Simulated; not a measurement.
# TaS2: stress in a strained cell, part 2 of 2

Aim: deform TaS2 (equal xx and yy strain of +2 %) and compute stress, forces and field gradients with LAPW, PAW and all-electron datasets made for the crystal.

DFT PBEsol; a database cell (COD). «Crystal datasets» are all-electron PAW datasets made for this crystal. The steps go on from the part before.

**5. All-electron PAW on datasets made for the crystal**

File input.yaml:

```yaml
crystal:
  lattice:
    - [3.3802808003, 0.0, 0.0]
    - [-1.6901404002, 2.927409045, 0.0]
    - [0.0, 0.0, 12.097]
  atoms:
    - { symbol: Ta, position: [0.0, 0.0, 0.25] }
    - { symbol: Ta, position: [0.0, 0.0, 0.75] }
    - { symbol: S, position: [0.3333333333, 0.6666666667, 0.1212] }
    - { symbol: S, position: [0.6666666667, 0.3333333333, 0.6212] }
    - { symbol: S, position: [0.3333333333, 0.6666666667, 0.3788] }
    - { symbol: S, position: [0.6666666667, 0.3333333333, 0.8788] }
kpoints:
  mp_grid: { grid: [7, 7, 2] }
scf:
  occupations: { method: fermi_dirac, width: 0.01 }
hamiltonian:
  xc: pbesol
  pseudopotentials: { kind: all_electron, datasets: crystal }
output:
  forces: true
  stress: true
  eigenvalues: true
  efg: { contact_densities: true }
```

Launch:

```bash
$ dft run input.yaml --threads 2 --pin off --max-ram 8192MiB --backend cpu --events-out ev --progress --plain --runs-dir out
```

Log:

```text
hamiltonian.pseudopotentials.datasets: crystal makes datasets for this crystal and solves the spheres of its atoms anew in each pass: cutoff 400.0 eV, the density's 1600.0 eV; for an error of 0.50 meV an atom under PBE, 3.0 meV for the cell; an energy difference from a run of another recipe may be off by several times the error for the cell, under r2SCAN by more, where some 0.1 meV an atom stays at smaller errors; S in spheres of 1.117 Å, 6 of its electrons in bands; Ta in spheres of 1.376 Å, 27 of its electrons in bands
band count auto-derived: 51 (N_el = 78.0; filled up to band 39; 47 by the electrons, moments and atoms)
Ta: output.efg is read without spin–orbit coupling, which moves field gradients at and beside such atoms by some per cent and up to a factor of two; PAW files take it under magnetization.noncollinear and magnetization.spin_orbit
Engine: dft
Pseudopotentials: kind: all_electron
Pseudopotential: Ta, paw, valence charge 27, recommended cutoff 400 eV (normal), Koelling and Harmon's equation, gaussian nucleus
Pseudopotential: S, paw, valence charge 6, recommended cutoff 400 eV (normal), Koelling and Harmon's equation, gaussian nucleus
Functional definition: PBEsol
  exchange = pbesol_x
  correlation = pbesol_c
Crystal: 6 atoms, lattice volume = 119.705 Å³
Basis set: ecut = 400 eV, 2211 PW (Γ), exchange–correlation on 48×48×160 points (8 copies of the dense FFT grid, shifted against one another)
Bands: 51, of which v1, the nominal top of the filled ones, is band 39 counted from 1 (38 counted from 0)
Symmetry: 24 space group operations
Space group: P63/mmc (ITA 194), of the structure as read, at distance tolerance 4.9e-5 Å
k-points: 16 of 98
Non-local potential: Ta, projectors of the file, l = 0: 2, l = 1: 2, l = 2: 1, l = 3: 2
Non-local potential: S, projectors of the file, l = 0: 1, l = 1: 1, l = 2: 2
PAW form: soft (Blöchl's): semilocal exchange-correlation on the pseudo side does not see the compensation charge
PAW one-centre angular grid: Ta, 590 points (default); XC on its mesh's 1823 points in the sphere
PAW one-centre angular grid: S, 110 points (default); XC on its mesh's 1919 points in the sphere
Initial density: superposition of atomic densities (neutral atoms: chi_scale 0, normalization atom)
Initial wavefunctions: pseudopotential atomic-orbital guess
Functional: x = pbesol(κ = 0.804, μ = 0.12345679012345678), c = pbesol(β = 0.046)
iter 1 solved again at ethr=1.60e-2 eV; its pass at ethr=1.00e-1 eV (dr2=1.25e1 eV) is discarded
SCF iter   1: F=—  HF=-892278.509218 eV  |F-HF|=—  |Δ(HF+E_count)|=         —  Δρ=7.37e-2  dr2=1.19e1  ethr=1.60e-2  ⟨swp⟩=2.6  Hψ=4087  notcnv=0
preconditioner: auto → LDOS  [insulator: Δε(μ)=0.064 eV  Ē_g=15.748 eV  σ=0.010 eV  W_gap=0.66  n_scr=38 (ndim 8)  ℏωp=26.7 eV  f_vac=0.017  D(μ)=2.87/eV (n_scr^D=8)  ε∞_Penn≈3.9  β→1.0]
SCF iter   2: F=—  HF=-892276.230220 eV  |F-HF|=—  |Δ(HF+E_count)|=    2.28e0  Δρ=5.14e-2  dr2=3.37e0  ethr=1.52e-2  ⟨swp⟩=3.8  Hψ=2142  notcnv=0  defer=1
SCF iter   3: F=—  HF=-892275.446256 eV  |F-HF|=—  |Δ(HF+E_count)|=   7.84e-1  Δρ=1.38e-2  dr2=3.92e-1  ethr=4.32e-3  ⟨swp⟩=3.1  Hψ=2095  notcnv=0
SCF iter   4: F=—  HF=-892275.424305 eV  |F-HF|=—  |Δ(HF+E_count)|=   2.20e-2  Δρ=4.69e-3  dr2=4.64e-2  ethr=5.03e-4  ⟨swp⟩=3.1  Hψ=2071  notcnv=0  defer=1
iter 5 solved again at ethr=5.49e-6 eV; its pass at ethr=5.95e-5 eV (dr2=4.28e-3 eV) is discarded
SCF iter   5: F=—  HF=-892275.400282 eV  |F-HF|=—  |Δ(HF+E_count)|=   2.40e-2  Δρ=2.55e-3  dr2=4.28e-3  ethr=5.49e-6  ⟨swp⟩=2.4  Hψ=3945  notcnv=0  defer=6
SCF iter   6: F=—  HF=-892275.382529 eV  |F-HF|=—  |Δ(HF+E_count)|=   1.78e-2  Δρ=1.09e-3  dr2=7.62e-4  ethr=5.49e-6  ⟨swp⟩=3.4  Hψ=2048  notcnv=0  defer=4
SCF iter   7: F=—  HF=-892275.385296 eV  |F-HF|=—  |Δ(HF+E_count)|=   2.77e-3  Δρ=2.49e-4  dr2=4.57e-5  ethr=9.77e-7  ⟨swp⟩=3.2  Hψ=2166  notcnv=0  defer=3
SCF iter   8: F=—  HF=-892275.385276 eV  |F-HF|=—  |Δ(HF+E_count)|=   2.04e-5  Δρ=6.46e-5  dr2=4.04e-6  ethr=5.86e-8  ⟨swp⟩=3.2  Hψ=2172  notcnv=0  defer=3
SCF iter   9: F=—  HF=-892275.385112 eV  |F-HF|=—  |Δ(HF+E_count)|=   1.64e-4  Δρ=2.11e-5  dr2=4.55e-7  ethr=5.18e-9  ⟨swp⟩=2.6  Hψ=1460  notcnv=0  defer=3
SCF iter  10: F=-892275.385112 eV  HF=-892275.385112 eV  |F-HF|=9.20e-9  |Δ(HF+E_count)|=   1.66e-7  Δρ=4.20e-6  dr2=1.88e-8  ethr=5.83e-10  ⟨swp⟩=3.2  Hψ=1637  notcnv=0  defer=2
SCF 1 converged in 10 iterations: F = -892275.385113 eV  dr2 = 1.88e-8
  Residual-converged pass: ⟨swp⟩=3.8  Hψ=1691  notcnv=0  max |occ|·‖R‖ = 6.5e-6 eV (tolerance 6.7e-6 eV)  dr2=1.96e-8  dr2_onsite=1.38e-8  max |Δocc| = 1.2e-9
SCF converged after 10 iterations
Free energy (F): -892275.385113 eV
Harris-Foulkes:  -892275.385113 eV  (|F-HF|=9.20e-9)
Internal energy: -892275.383447 eV  (E = F + TS)
E sigma→0 (E₀):  -892275.384280 eV
Entropy (-TS):   -0.001665 eV (-0.278 meV/atom)
Past the cutoff: the bands carry plane waves up to 1.75 times it, of which those up to 1.5 times it add -0.000449 eV an atom, each by itself; the spheres take 0.000356 eV an atom off the energy for waves past 1.75 times it
By the cutoff:   a pressure is off by up to 0.007 GPa (1.2 times the spheres' own share and the shells' term, over an atom's volume, and 0.004 GPa: a bound that held against runs at twice the plane waves)
Past the cutoffs: a stress includes 0.0009 GPa for waves and charges beyond them, in addition to the slope of what the spheres take
In the spheres:  the bands' charges fall short by 6.2e-7 e at most (sound up to 1e-3)
Fermi energy:    11.499530 eV
--- Per-component energies (eV) ---
  The terms above E_closure are by the made datasets' own strengths, without shells solved beside the bands.
--- Forces (eV/Å), atoms counted from 1 ---
  atom   1  Ta    -0.00000000    -0.00000000     0.00000000
  atom   2  Ta     0.00000000     0.00000000     0.00000000
  atom   3  S     -0.00000000    -0.00000000     0.46369287
  atom   4  S      0.00000000     0.00000000     0.46369287
  atom   5  S     -0.00000000    -0.00000000    -0.46369287
  atom   6  S      0.00000000     0.00000000    -0.46369287
  max |Σ_I F_I| component: 5.78e-18 eV/Å
--- Stress (GPa, compression-positive) ---
       -7.511977      -0.000000       0.000000
       -0.000000      -7.511977       0.000000
        0.000000       0.000000      -3.649563
  P = ⅓ Tr σ = -6.2245 GPa (-62.245 kbar)
--- PAW observables at the nuclei: V_zz in 10²¹ V/m², potentials from the cell's mean, atoms counted from 1 ---
  atom   1  Ta V_zz =   -15.713697   η = 0.0000   by run symmetry: allowed
            electrostatic potential = -14484.591643 V   contact ρ = 8140163.800986 e/Å³
  atom   2  Ta V_zz =   -15.713697   η = -0.0000   by run symmetry: allowed
            electrostatic potential = -14484.591643 V   contact ρ = 8140163.800986 e/Å³
  atom   3  S  V_zz =    -3.905158   η = 0.0000   by run symmetry: allowed
            electrostatic potential = -1635.238744 V   contact ρ = 19720.585191 e/Å³
  atom   4  S  V_zz =    -3.905158   η = 0.0000   by run symmetry: allowed
            electrostatic potential = -1635.238744 V   contact ρ = 19720.585191 e/Å³
  atom   5  S  V_zz =    -3.905158   η = 0.0000   by run symmetry: allowed
            electrostatic potential = -1635.238744 V   contact ρ = 19720.585191 e/Å³
  atom   6  S  V_zz =    -3.905158   η = 0.0000   by run symmetry: allowed
            electrostatic potential = -1635.238744 V   contact ρ = 19720.585191 e/Å³
--- Band table (eV; the first three rows and the last of 16) ---
  k-point 0: bands = ["-56.4903", "-56.4903", "-22.9916", "-22.9915", "-22.8969", "-22.8969", "-22.8969", "-22.8969", "-8.3736", "-8.3736", "-8.3469", "-8.3469", "-8.3425", "-8.3425", "-8.3422", "-8.3422", "-8.3422", "-8.3422", "-8.3317", "-8.3317", "-8.3317", "-8.3317", "-2.5156", "-2.2407", "-1.0998", "-0.6015", "5.4459", "6.6625", "9.0154", "9.0154", "9.0586", "9.0586", "9.0670", "10.1268", "10.1268", "10.1655", "10.1655", "11.4350", "12.2429", "13.1677", "14.5248", "14.5248", "14.7007", "14.7007", "14.7453", "14.7453"]
  k-point 1: bands = ["-56.4903", "-56.4903", "-22.9915", "-22.9915", "-22.8969", "-22.8969", "-22.8969", "-22.8969", "-8.3736", "-8.3736", "-8.3469", "-8.3469", "-8.3425", "-8.3425", "-8.3422", "-8.3422", "-8.3422", "-8.3422", "-8.3317", "-8.3317", "-8.3317", "-8.3317", "-2.3972", "-2.3972", "-0.8362", "-0.8362", "5.9540", "5.9540", "9.0365", "9.0365", "9.0365", "9.0365", "10.1411", "10.1411", "10.1468", "10.1468", "10.1468", "10.1468", "12.9159", "12.9159", "14.5769", "14.5769", "14.5769", "14.5769", "14.8193", "14.8193"]
  k-point 2: bands = ["-56.4882", "-56.4882", "-22.9823", "-22.9823", "-22.9466", "-22.9466", "-22.9084", "-22.9084", "-8.3705", "-8.3705", "-8.3499", "-8.3499", "-8.3440", "-8.3440", "-8.3409", "-8.3409", "-8.3399", "-8.3399", "-8.3333", "-8.3333", "-8.3320", "-8.3320", "-2.2515", "-1.9821", "-0.9989", "-0.5435", "5.7731", "6.9649", "8.2512", "8.3330", "8.6096", "9.2337", "9.3022", "9.4828", "9.7071", "9.8028", "10.1087", "11.3131", "12.0398", "12.4537", "14.3057", "14.4886", "14.5672", "14.7320", "14.7974", "15.0208"]
  k-point 15: bands = ["-56.4782", "-56.4782", "-23.1075", "-23.1075", "-23.0345", "-23.0345", "-22.9381", "-22.9381", "-8.3641", "-8.3641", "-8.3554", "-8.3554", "-8.3442", "-8.3442", "-8.3382", "-8.3382", "-8.3371", "-8.3371", "-8.3360", "-8.3360", "-8.3331", "-8.3331", "-0.6240", "-0.6240", "-0.2947", "-0.2947", "6.6201", "6.6201", "6.7424", "6.7424", "7.8351", "7.8351", "8.2189", "8.2189", "8.7645", "8.7645", "9.9267", "9.9267", "11.9225", "11.9225", "14.0631", "14.0631", "15.3853", "15.3853", "16.1775", "16.1775"]
```

Wall time 19 s (2 threads of Arm Neoverse V1, shared host); peak memory 0.87 GiB.

Result: pressure -6.22 GPa; no gap; largest force 0.464 eV/Å; Vzz Ta1 -15.71 (η = 0.00), S3 -3.91 (η = 0.00) (10²¹ V/m²).

**6. Stress and forces compared**

Stress (GPa, compression positive):

| method | xx | yy | zz | yz | xz | xy |
| --- | --- | --- | --- | --- | --- | --- |
| LAPW | -7.51 | -7.51 | -3.65 | 0.00 | 0.00 | 0.00 |
| PAW | -7.57 | -7.57 | -3.69 | 0.00 | 0.00 | 0.00 |
| crystal datasets | -7.51 | -7.51 | -3.65 | 0.00 | 0.00 | 0.00 |

Forces (eV/Å):

| atom | LAPW x | LAPW y | LAPW z | PAW x | PAW y | PAW z | crystal datasets x | crystal datasets y | crystal datasets z |
| --- | --- | --- | --- | --- | --- | --- | --- | --- | --- |
| Ta1 | 0.000 | 0.000 | 0.000 | 0.000 | 0.000 | 0.000 | 0.000 | 0.000 | 0.000 |
| Ta2 | 0.000 | 0.000 | 0.000 | 0.000 | 0.000 | 0.000 | 0.000 | 0.000 | 0.000 |
| S3 | 0.000 | 0.000 | 0.464 | 0.000 | 0.000 | 0.468 | 0.000 | 0.000 | 0.464 |
| S4 | 0.000 | 0.000 | 0.464 | 0.000 | 0.000 | 0.468 | 0.000 | 0.000 | 0.464 |
| S5 | 0.000 | 0.000 | -0.464 | 0.000 | 0.000 | -0.468 | 0.000 | 0.000 | -0.464 |
| S6 | 0.000 | 0.000 | -0.464 | 0.000 | 0.000 | -0.468 | 0.000 | 0.000 | -0.464 |

```
          method  pressure (GPa)  largest force (eV/Å)  Vzz Ta1 (10²¹ V/m²)  Vzz S3 (10²¹ V/m²)  SCF cycles, all passes
            LAPW           -6.22                 0.464                    –                   –                       9
             PAW           -6.28                 0.468               -16.24               -3.92                       7
crystal datasets           -6.22                 0.464               -15.71               -3.91                      10
```

**7. Outcome**

What follows sums up all 2 parts.

| quantity | value |
| --- | --- |
| pressure | LAPW -6.22, PAW -6.28, crystal datasets -6.22 GPa |
| largest shear or deviatoric stress (LAPW) | 2.58 GPa |

**Reading.** The largest part of the stress beyond the pressure is 2.58 GPa in size, in the zz component; the atoms are carried along and not relaxed. No run of the undeformed cell stands beside it, so the pressure holds what the given cell had before the change. PAW: stress within 0.06 GPa of LAPW, forces within 4 meV/Å. Crystal datasets: stress within 0.01 GPa of LAPW, forces within 1 meV/Å. Spin-orbit coupling is left out, though the cell holds Ta; in elements this heavy it can shift bands and gaps by tenths of an eV.
